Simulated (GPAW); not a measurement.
# AlAs (F-43m) in GPAW: a series of runs, part 2 of 2

GPAW 26.7.0. Earlier steps stand in the parts before.

## 3. Wannier functions, r2SCAN

run.py

```python
import json
import numpy as np
from ase.dft.bandgap import bandgap
from ase.dft.wannier import Wannier
from ase.io import read, write
from ase.units import GPa
from gpaw import GPAW, PW

atoms = read('AlAs.cif')

calc = GPAW(mode=PW(600),
            xc='MGGA_X_R2SCAN+MGGA_C_R2SCAN',
            kpts={'size': (8, 8, 8), 'gamma': True},
            occupations={'name': 'fermi-dirac', 'width': 0.05},
            nbands=11,
            convergence={'density': 1e-05, 'energy': 1e-05},
            maxiter=150,
            txt='gpaw.txt')
atoms.calc = calc
energy = atoms.get_potential_energy()
forces = atoms.get_forces()
stress = atoms.get_stress()
calc.write('gs.gpw')
write('result.traj', atoms)
print(f'Energy: {energy:.6f} eV')
print('Forces (eV/A):')
print(forces.round(4))
print('Stress (GPa):', (stress / GPa).round(3))
print('Fermi level:', round(calc.get_fermi_level(), 4), 'eV')
print(f'Gap: {bandgap(calc)[0]:.4f} eV, direct: {bandgap(calc, direct=True)[0]:.4f} eV')

nocc = int(round(calc.get_number_of_electrons() / 2))
full = calc.fixed_density(kpts={'size': (4, 4, 4), 'gamma': True}, symmetry='off', nbands=nocc + 6,
                          convergence={'bands': nocc}, txt='full.txt')
wan, values = None, []
for seed in range(6):  # several starts, since the search can end in a local maximum
    trial = Wannier(nwannier=nocc, calc=full, nbands=nocc, functional='var',
                    initialwannier='orbitals' if seed == 0 else 'random', rng=np.random.RandomState(seed))
    trial.localize(tolerance=1e-6)
    values.append(trial.get_functional_value())
    print(f'start {seed}: functional {values[-1]:.5f}', flush=True)
    if values[-1] == max(values):
        wan = trial
wan.localize(step=0.1, tolerance=1e-8)
wan.translate_all_to_cell((0, 0, 0))
centres, spreads = wan.get_centers(), wan.get_spreads()
for x, s in zip(centres, spreads):
    d = np.linalg.norm(atoms.repeat(3).positions - atoms.cell.sum(0) - x, axis=1)
    print(x.round(4), f'spread {s:.4f} A^2, nearest {atoms[d.argmin() % len(atoms)].symbol} at {d.min():.3f} A')
onsite = wan.get_hopping((0, 0, 0)).diagonal().real
print('On-site energies:', onsite.round(4))
json.dump({'centres': centres.tolist(), 'spreads': spreads.tolist(), 'onsite': onsite.tolist(), 'values': values},
          open('wannier.json', 'w'))
```

AlAs.cif

```cif
data_AlAs
_cell_length_a 4.00279007
_cell_length_b 4.00279007
_cell_length_c 4.00279007
_cell_angle_alpha 60.00000000
_cell_angle_beta 60.00000000
_cell_angle_gamma 60.00000000
_space_group_name_H-M_alt 'P1'
_space_group_name_Hall 'P 1'
_space_group_IT_number 1
loop_
_space_group_symop_operation_xyz
'x,y,z'
loop_
_atom_site_label
_atom_site_type_symbol
_atom_site_symmetry_multiplicity
_atom_site_Wyckoff_symbol
_atom_site_fract_x
_atom_site_fract_y
_atom_site_fract_z
_atom_site_occupancy
As1 As 1 a 0.7500000000 0.7500000000 0.7500000000 1
Al1 Al 1 a 0.0000000000 0.0000000000 0.0000000000 1
```

Potentials or basis: GPAW PAW data sets (gpaw-data 1.2.1), pw.

Run with:

```sh
OMP_NUM_THREADS=1 python run.py
```

gpaw.txt:

```text
__  _  _
 | _ |_)|_||  |
 |__||  | ||/\| - 26.7.0

Input parameters:
  mode=PW(ecut=600.0),
  convergence={'density': 1e-05, 'energy': 1e-05},
  kpts=MonkhorstPack(size=(8, 8, 8), gamma=True),
  maxiter=150,
  nbands=11,
  occupations=Occupations(name='fermi-dirac', width=0.05),
  xc=XC(name='MGGA_X_R2SCAN+MGGA_C_R2SCAN')

Diagonalizing LCAO Hamiltonian
Converting LCAO to pw mode

                         As

       Al

Atoms  # Å, Bohr magnetons
|   | symbol |        x |        y |        z |    initial magnetic moments |
|---|--------|----------|----------|----------|-----------------------------|
| 0 |     As | 6.004185 | 3.466518 | 2.451198 | ( 0.0000,  0.0000,  0.0000) |
| 1 |     Al | 0.000000 | 0.000000 | 0.000000 | ( 0.0000,  0.0000,  0.0000) |

Unit cell  # Å
| periodic |        x |        y |        z |  lengths |    angles |
|----------|----------|----------|----------|----------|-----------|
|      yes | 4.002790 | 0.000000 | 0.000000 | 4.002790 | 60.000000 |
|      yes | 2.001395 | 3.466518 | 0.000000 | 4.002790 | 60.000000 |
|      yes | 2.001395 | 1.155506 | 3.268264 | 4.002790 | 60.000000 |

Number of symmetries: 24
Symmetry operations  # r_c * U_cc + t_c -> r_c
|    | kind |            matrix            |
|----|------|------------------------------|
|  0 |  E   |  1, 0, 0,  0, 1, 0,  0, 0, 1 |
|  1 |  σ   |  1, 0, 0,  0, 0, 1,  0, 1, 0 |
|  2 |  σ   |  1, 0,-1,  0, 1,-1,  0, 0,-1 |
|  3 |  C3  |  1, 0,-1,  0, 0,-1,  0, 1,-1 |
|  4 |  C3  |  1,-1, 0,  0,-1, 1,  0,-1, 0 |
|  5 |  σ   |  1,-1, 0,  0,-1, 0,  0,-1, 1 |
|  6 |  σ   |  0, 1, 0,  1, 0, 0,  0, 0, 1 |
|  7 |  C3  |  0, 1, 0,  0, 0, 1,  1, 0, 0 |
[... 150 lines left out ...]
|iter:   1| |  -22.144909 | -0.36 |       |
|iter:   2| |  -21.130393 | -1.65 | -0.81 |
|iter:   3| |  -21.079880 | -2.02 | -0.83 |
|iter:   4| |  -21.059222 | -2.51 | -1.40 |
|iter:   5| |  -21.061733 | -3.18 | -1.66 |
|iter:   6| |  -21.061938 | -4.74 | -2.34 |
|iter:   7| |  -21.061956 | -5.77 | -3.00 |
|iter:   8| |  -21.061956c| -7.31 | -3.74 |
|iter:   9| |  -21.061956c| -7.67c| -4.63 |
|iter:  10| |  -21.061956c| -8.03c| -5.12c|

Converged in 10 steps
Energy contributions relative to reference atoms: (reference = -68106.396865)

Energy contributions:
  Kinetic:          15.603829
  Coulomb:         -13.327710
  Zero:             -0.112104
  External:          0.000000
  Xc:              -23.225971
  Entropy:          -0.000000
  Spinorbit:         0.000000
  ----------------------------
  Free energy:     -21.061956
  Extrapolated:    -21.061956

dipole moment: (-9.074620, -5.239235, -3.704698)  # |e|*Ang

Fermi level: 4.999
Eigenvalues  # (at kpt = [0.000, 0.000, 0.000])
| band index |      eig [eV] | occ [0-2] |
|------------|---------------|-----------|
|          0 |        -8.225 |     2.000 |
|          1 |         4.092 |     2.000 |
|          2 |         4.092 |     2.000 |
|          3 |         4.092 |     2.000 |
|          4 |         6.812 |     0.000 |
|          5 |         8.821 |     0.000 |
|          6 |         8.821 |     0.000 |
|          7 |         8.821 |     0.000 |
|          8 |        13.671 |     0.000 |
|          9 |        13.671 |     0.000 |
|         10 |        13.853 |     0.000 |

Gap: 1.803 eV
Transition (v -> c):
  (s=0, k=0, n=3, [0.00, 0.00, 0.00]) -> (s=0, k=24, n=4, [0.50, 0.50, 0.00])
Direct/indirect transitions are different
Direct gap: 2.720 eV
Transition at: (s=0, k=0, n=3, [0.00, 0.00, 0.00])

Forces  # eV/Ang
|        x |       y |        z |
|----------|---------|----------|
|  0.00000 | 0.00000 |  0.00000 |  # As   0
| -0.00000 | 0.00000 | -0.00000 |  # Al   1

Stress tensor  # eV/Ang^3
|         x |         y |         z |
|-----------|-----------|-----------|
| -0.005851 | -0.000000 |  0.000000 |
|  0.000000 | -0.005851 | -0.000000 |
| -0.000000 | -0.000000 | -0.005851 |

# Writing to gs.gpw (mode='')
```

stdout:

```text
Energy: -21.061956 eV
Forces (eV/A):
[[ 0.  0.  0.]
 [-0.  0. -0.]]
Stress (GPa): [-0.937 -0.937 -0.937 -0.     0.    -0.   ]
Fermi level: 4.9988 eV
Gap: 1.8025 eV, direct: 2.7197 eV
start 0: functional 10.03062
start 1: functional 9.36040
start 2: functional 9.45903
start 3: functional 10.03062
start 4: functional 10.03063
start 5: functional 9.36035
[5.9932 2.6436 2.7359] spread 1.7461 A^2, nearest As at 0.871 A
[5.2862 3.869  2.7354] spread 1.7460 A^2, nearest As at 0.871 A
[5.9935 3.4601 1.5805] spread 1.7461 A^2, nearest As at 0.871 A
[6.701  3.8686 2.7356] spread 1.7460 A^2, nearest As at 0.853 A
On-site energies: [-0.6959 -0.6963 -0.6959 -0.6962]
```

full.txt:

```text
Diagonalizing LCAO Hamiltonian
Converting LCAO to pw mode
convergence criteria:
- Maximum integral of absolute [eigenst]ate change: 4e-08 eV^2 / valence electron
maximum number of iterations: 150

SCF iterations
|iter     | |      energy | eigst |  dens |
|---------|-|-------------|-------|-------|
|iter:   1| |             | -0.33 |       |
|iter:   2| |             | -2.26 |       |
|iter:   3| |             | -4.23 |       |
|iter:   4| |             | -5.68 |       |
|iter:   5| |             | -7.40c|       |
SCF steps: 5
  __  _  _
 | _ |_)|_||  |
 |__||  | ||/\| - 26.7.0

Input parameters:
  mode=PW(ecut=600.0),
  convergence={'bands': 4},
  gpts=array([24, 24, 24]),
  kpts=MonkhorstPack(size=(4, 4, 4), gamma=True),
  maxiter=150,
  nbands=10,
  occupations=Occupations(name='fermi-dirac', width=0.05),
  symmetry=Symmetry(point_group=False, time_reversal=False),
  xc=XC(name='MGGA_X_R2SCAN+MGGA_C_R2SCAN')
```

Results:

- Free energy: -21.0620 eV
- Pressure: 0.9 GPa
- Band gap on the k mesh: 1.80 eV, indirect (least direct gap 2.72 eV)
- Total Wannier spread: 6.98 Å² over 4 functions

Wannier centres (Å) and spreads (Å²):
| function | x | y | z | spread |
| --- | --- | --- | --- | --- |
| 1 | 5.993 | 2.644 | 2.736 | 1.746 |
| 2 | 5.286 | 3.869 | 2.735 | 1.746 |
| 3 | 5.994 | 3.460 | 1.581 | 1.746 |
| 4 | 6.701 | 3.869 | 2.736 | 1.746 |

Caveat: the PAW data sets were made with another functional, which shifts forces and pressure a little. r2SCAN opens gaps a little over a GGA but as a rule still falls short of measured ones.

## 4. Gruneisen, revPBE+D4

run.py

```python
import json
import numpy as np
from ase import Atoms
from ase.calculators.mixing import SumCalculator
from ase.constraints import FixSymmetry
from ase.filters import FrechetCellFilter
from ase.io import write
from ase.optimize import BFGS
from ase.spacegroup import crystal
from dftd4.ase import DFTD4
from phonopy import Phonopy
from phonopy.structure.atoms import PhonopyAtoms
from gpaw import GPAW, PW

# As 4c
# Al 4a
atoms = crystal(['As', 'Al'],
                basis=[[0.25, 0.25, 0.25],
                       [0.0, 0.0, 0.0]],
                spacegroup=216, setting=1,  # F-43m
                cellpar=[5.6608, 5.6608, 5.6608, 90.0, 90.0, 90.0],
                primitive_cell=True)

calc = GPAW(mode=PW(600),
            xc='revPBE',
            kpts={'size': (6, 6, 6), 'gamma': True},
            occupations={'name': 'fermi-dirac', 'width': 0.05},
            nbands=11,
            convergence={'density': 1e-06, 'eigenstates': 1e-09},
            maxiter=150,
            txt='gpaw.txt')
atoms.calc = SumCalculator([calc, DFTD4(method='revpbe')])
atoms.set_constraint(FixSymmetry(atoms))
BFGS(FrechetCellFilter(atoms), trajectory='relax.traj', logfile='-').run(fmax=0.005, steps=40)
atoms.set_constraint()
energy = atoms.get_potential_energy()
forces = atoms.get_forces()
stress = atoms.get_stress()
calc.write('gs.gpw')
write('result.traj', atoms)
print('Cell:', atoms.cell.cellpar().round(4))
print(atoms.get_scaled_positions().round(5))

def force_constants(scale):
    unit = PhonopyAtoms(symbols=atoms.get_chemical_symbols(), cell=atoms.cell[:] * scale**(1 / 3),
                        scaled_positions=atoms.get_scaled_positions())
    ph = Phonopy(unit, supercell_matrix=np.diag([2, 2, 2]), primitive_matrix=np.eye(3), symprec=1e-4)
    ph.generate_displacements(distance=0.01)
    forces = []
    for i, sc in enumerate(ph.supercells_with_displacements):
        a = Atoms(sc.symbols, cell=sc.cell, scaled_positions=sc.scaled_positions, pbc=True)
        c = GPAW(mode=PW(510),
                 xc='revPBE',
                 kpts={'size': (3, 3, 3), 'gamma': True},
                 occupations={'name': 'fermi-dirac', 'width': 0.05},
                 nbands=53,
                 convergence={'density': 1e-06, 'eigenstates': 1e-09},
                 maxiter=150,
                 txt=f'disp-{scale:.3f}-{i:02d}.txt')
        a.calc = SumCalculator([c, DFTD4(method='revpbe')])
        f = a.get_forces()
        forces.append(f - f.mean(axis=0))
        print(f'displacement {i}: drift', f.mean(axis=0).round(5), flush=True)
    ph.forces = forces
    ph.produce_force_constants()
    ph.symmetrize_force_constants()
    return ph

qpoints = [[0.0, 0.0, 0.0], [0.0, 0.0, 0.5], [0.0, 0.5, 0.0], [0.0, 0.5, 0.5], [0.5, 0.0, 0.0], [0.5, 0.0, 0.5], [0.5, 0.5, 0.0], [0.5, 0.5, 0.5]]
results = {}
for scale in [0.99, 1.0, 1.01]:
    ph = force_constants(scale)
    ph.run_qpoints(qpoints)
    nu = ph.qpoints.frequencies * 33.35641  # THz to cm^-1
    results[f'{scale:.3f}'] = nu.tolist()
    for qp, f in zip(qpoints, nu):
        print(scale, np.round(qp, 4), f.round(2))

lo, mid, hi = (np.array(results[x]) for x in ('0.990', '1.000', '1.010'))
gamma = np.where(abs(mid) > 5, -(hi - lo) / (np.log(1.01 / 0.99) * np.where(abs(mid) > 5, mid, 1)), 0)
results['gamma'] = gamma.tolist()
print('Mode Grueneisen parameters:')
print(gamma.round(3))
json.dump(results, open('phonons.json', 'w'))
```

Potentials or basis: the program's PAW data sets (release 1.2.1) made for this functional, pw.

Run with:

```sh
OMP_NUM_THREADS=1 python run.py
```

gpaw.txt:

```text
__  _  _
 | _ |_)|_||  |
 |__||  | ||/\| - 26.7.0

Input parameters:
  mode=PW(ecut=600.0),
  convergence={'density': 1e-06, 'eigenstates': 1e-09},
  kpts=MonkhorstPack(size=(6, 6, 6), gamma=True),
  maxiter=150,
  nbands=11,
  occupations=Occupations(name='fermi-dirac', width=0.05),
  xc=XC(name='revPBE')

Diagonalizing LCAO Hamiltonian
Converting LCAO to pw mode

           As

       Al

Atoms  # Å, Bohr magnetons
|   | symbol |        x |         y |        z |    initial magnetic moments |
|---|--------|----------|-----------|----------|-----------------------------|
| 0 |     As | 1.415200 |  1.415200 | 1.415200 | ( 0.0000,  0.0000,  0.0000) |
| 1 |     Al | 0.000000 | -0.000000 | 0.000000 | ( 0.0000,  0.0000,  0.0000) |

Unit cell  # Å
| periodic |        x |        y |        z |  lengths |    angles |
|----------|----------|----------|----------|----------|-----------|
|      yes | 0.000000 | 2.830400 | 2.830400 | 4.002790 | 60.000000 |
|      yes | 2.830400 | 0.000000 | 2.830400 | 4.002790 | 60.000000 |
|      yes | 2.830400 | 2.830400 | 0.000000 | 4.002790 | 60.000000 |

Number of symmetries: 24
Symmetry operations  # r_c * U_cc + t_c -> r_c
|    | kind |            matrix            |
|----|------|------------------------------|
|  0 |  E   |  1, 0, 0,  0, 1, 0,  0, 0, 1 |
|  1 |  σ   |  1, 0, 0,  0, 0, 1,  0, 1, 0 |
|  2 |  σ   |  1, 0,-1,  0, 1,-1,  0, 0,-1 |
|  3 |  C3  |  1, 0,-1,  0, 0,-1,  0, 1,-1 |
|  4 |  C3  |  1,-1, 0,  0,-1, 1,  0,-1, 0 |
|  5 |  σ   |  1,-1, 0,  0,-1, 0,  0,-1, 1 |
|  6 |  σ   |  0, 1, 0,  1, 0, 0,  0, 0, 1 |
|  7 |  C3  |  0, 1, 0,  0, 0, 1,  1, 0, 0 |
|  8 |  C2  |  0, 1,-1,  1, 0,-1,  0, 0,-1 |
[... 201 lines left out ...]
Stress tensor  # eV/Ang^3
|         x |         y |         z |
|-----------|-----------|-----------|
| -0.025866 |  0.000000 |  0.000000 |
|  0.000000 | -0.025866 |  0.000000 |
|  0.000000 |  0.000000 | -0.025866 |

Forces  # eV/Ang
|        x |       y |        z |
|----------|---------|----------|
|  0.00000 | 0.00000 | -0.00000 |  # As   0
| -0.00000 | 0.00000 |  0.00000 |  # Al   1

Interpolating wave functions to new cell

           As

       Al

Atoms  # Å, Bohr magnetons
[... 16 lines left out ...]
|  0 |  E   |  1, 0, 0,  0, 1, 0,  0, 0, 1 |
|  1 |  σ   |  1, 0, 0,  0, 0, 1,  0, 1, 0 |
|  2 |  σ   |  1, 0,-1,  0, 1,-1,  0, 0,-1 |
|  3 |  C3  |  1, 0,-1,  0, 0,-1,  0, 1,-1 |
|  4 |  C3  |  1,-1, 0,  0,-1, 1,  0,-1, 0 |
|  5 |  σ   |  1,-1, 0,  0,-1, 0,  0,-1, 1 |
|  6 |  σ   |  0, 1, 0,  1, 0, 0,  0, 0, 1 |
|  7 |  C3  |  0, 1, 0,  0, 0, 1,  1, 0, 0 |
|  8 |  C2  |  0, 1,-1,  1, 0,-1,  0, 0,-1 |
[... 146 lines left out ...]
SCF iterations
|iter     | |      energy | eigst |  dens |
|---------|-|-------------|-------|-------|
|iter:   1| |   -8.813717 | -4.85 |       |
|iter:   2| |   -8.813714 | -7.29 | -3.11 |
|iter:   3| |   -8.813698c| -6.18 | -3.15 |
|iter:   4| |   -8.813697c| -7.60 | -3.83 |
|iter:   5| |   -8.813697c| -8.53 | -4.36 |
|iter:   6| |   -8.813697c| -9.53c| -4.89 |
|iter:   7| |   -8.813697c|-10.48c| -5.89 |
|iter:   8| |   -8.813697c|-10.98c| -6.31c|

Converged in 8 steps
Energy contributions relative to reference atoms: (reference = -68113.218379)

Energy contributions:
  Kinetic:          19.891020
  Coulomb:         -17.568653
  Zero:             -0.019203
  External:          0.000000
  Xc:              -11.116860
  Entropy:          -0.000000
  Spinorbit:         0.000000
  ----------------------------
  Free energy:      -8.813697
  Extrapolated:     -8.813697
[... 26 lines left out ...]
Stress tensor  # eV/Ang^3
|         x |         y |         z |
|-----------|-----------|-----------|
| -0.026401 | -0.000000 | -0.000000 |
| -0.000000 | -0.026401 |  0.000000 |
| -0.000000 |  0.000000 | -0.026401 |

Forces  # eV/Ang
|        x |        y |        z |
|----------|----------|----------|
| -0.00000 | -0.00000 |  0.00000 |  # As   0
|  0.00000 |  0.00000 | -0.00000 |  # Al   1

Interpolating wave functions to new cell

           As

       Al

Atoms  # Å, Bohr magnetons
|   | symbol |        x |         y |        z |    initial magnetic moments |
|---|--------|----------|-----------|----------|-----------------------------|
| 0 |     As | 1.413028 |  1.413028 | 1.413028 | ( 0.0000,  0.0000,  0.0000) |
| 1 |     Al | 0.000000 | -0.000000 | 0.000000 | ( 0.0000,  0.0000,  0.0000) |

Unit cell  # Å
| periodic |         x |        y |         z |  lengths |    angles |
|----------|-----------|----------|-----------|----------|-----------|
|      yes | -0.000000 | 2.826055 |  2.826055 | 3.996645 | 60.000000 |
|      yes |  2.826055 | 0.000000 |  2.826055 | 3.996645 | 60.000000 |
|      yes |  2.826055 | 2.826055 | -0.000000 | 3.996645 | 60.000000 |

Number of symmetries: 24
Symmetry operations  # r_c * U_cc + t_c -> r_c
|    | kind |            matrix            |
|----|------|------------------------------|
|  0 |  E   |  1, 0, 0,  0, 1, 0,  0, 0, 1 |
|  1 |  σ   |  1, 0, 0,  0, 0, 1,  0, 1, 0 |
|  2 |  σ   |  1, 0,-1,  0, 1,-1,  0, 0,-1 |
|  3 |  C3  |  1, 0,-1,  0, 0,-1,  0, 1,-1 |
|  4 |  C3  |  1,-1, 0,  0,-1, 1,  0,-1, 0 |
|  5 |  σ   |  1,-1, 0,  0,-1, 0,  0,-1, 1 |
|  6 |  σ   |  0, 1, 0,  1, 0, 0,  0, 0, 1 |
|  7 |  C3  |  0, 1, 0,  0, 0, 1,  1, 0, 0 |
|  8 |  C2  |  0, 1,-1,  1, 0,-1,  0, 0,-1 |
[... 199 lines left out ...]
Stress tensor  # eV/Ang^3
|         x |         y |         z |
|-----------|-----------|-----------|
| -0.028249 |  0.000000 |  0.000000 |
|  0.000000 | -0.028249 | -0.000000 |
|  0.000000 | -0.000000 | -0.028249 |

Forces  # eV/Ang
|        x |       y |       z |
|----------|---------|---------|
| -0.00000 | 0.00000 | 0.00000 |  # As   0
| -0.00000 | 0.00000 | 0.00000 |  # Al   1

# Writing to gs.gpw (mode='')
```

disp-0.990-00.txt:

```text
__  _  _
 | _ |_)|_||  |
 |__||  | ||/\| - 26.7.0

Input parameters:
  mode=PW(ecut=510.0),
  convergence={'density': 1e-06, 'eigenstates': 1e-09},
  kpts=MonkhorstPack(size=(3, 3, 3), gamma=True),
  maxiter=150,
  nbands=53,
[... 240 lines left out ...]
|         52 |         9.228 |     0.000 |

Gap: 1.451 eV
Transition (v -> c):
  (s=0, k=0, n=31, [0.00, 0.00, 0.00]) -> (s=0, k=0, n=32, [0.00, 0.00, 0.00])
No difference between direct/indirect transitions

Forces  # eV/Ang
|        x |        y |        z |
|----------|----------|----------|
|  0.00143 | -0.08019 | -0.08019 |  # As   0
|  0.00000 |  0.00703 |  0.00703 |  # As   1
|  0.00403 | -0.00168 |  0.00298 |  # As   2
| -0.00402 |  0.00302 | -0.00171 |  # As   3
|  0.00403 |  0.00298 | -0.00168 |  # As   4
| -0.00402 | -0.00171 |  0.00302 |  # As   5
[... 8 lines left out ...]
| -0.00001 | -0.00055 | -0.00057 |  # Al  14
| -0.00011 |  0.00359 |  0.00343 |  # Al  15
```

Results:

* Free energy: -9.9498 eV
* Relaxed volume: 22.57 Å³/atom
* Relaxed cell: a = 3.997 Å, b = 3.997 Å, c = 3.997 Å, α = 60.00°, β = 60.00°, γ = 60.00°
* Space group after relaxing (to 0.05 Å): F-43m (No. 216)
* Pressure after relaxing: 0.0 GPa
* Band gap on the k mesh: 1.47 eV, indirect (least direct gap 2.20 eV)
* Highest phonon frequency, LO-TO splitting left out: 396 cm⁻¹
* Dispersion energy per atom: -0.570 eV

Final structure:
```cif
data_structure
_symmetry_space_group_name_H-M 'P 1'
_symmetry_Int_Tables_number 1
_cell_length_a 3.9966
_cell_length_b 3.9966
_cell_length_c 3.9966
_cell_angle_alpha 60.000
_cell_angle_beta 60.000
_cell_angle_gamma 60.000
_cell_volume 45.14
loop_
_atom_site_label
_atom_site_type_symbol
_atom_site_fract_x
_atom_site_fract_y
_atom_site_fract_z
_atom_site_occupancy
As1 As 0.25000 0.25000 0.25000 1
Al1 Al 0.00000 0.00000 0.00000 1
```

Phonon frequencies in cm⁻¹ (negative: imaginary):
| q point | frequencies |
| --- | --- |
| (0.000, 0.000, 0.000) | 0 0 0 367 367 367 |
| (0.000, 0.000, 0.500) | 67 67 213 358 358 375 |
| (0.000, 0.500, 0.000) | 67 67 213 358 358 375 |
| (0.000, 0.500, 0.500) | 89 89 219 344 344 396 |
| (0.500, 0.000, 0.000) | 67 67 213 358 358 375 |
| (0.500, 0.000, 0.500) | 89 89 219 344 344 396 |
| (0.500, 0.500, 0.000) | 89 89 219 344 344 396 |
| (0.500, 0.500, 0.500) | 67 67 213 358 358 375 |

Mode Grüneisen parameters of phonons at Γ, in order of frequency: 1.14, 1.14, 1.14

Caveat: the cutoff is short for stress and forces, so pressures can be off by a GPa or more; the density grid can change from cell to cell, which puts small steps into energies and stress; the LO-TO splitting is left out.
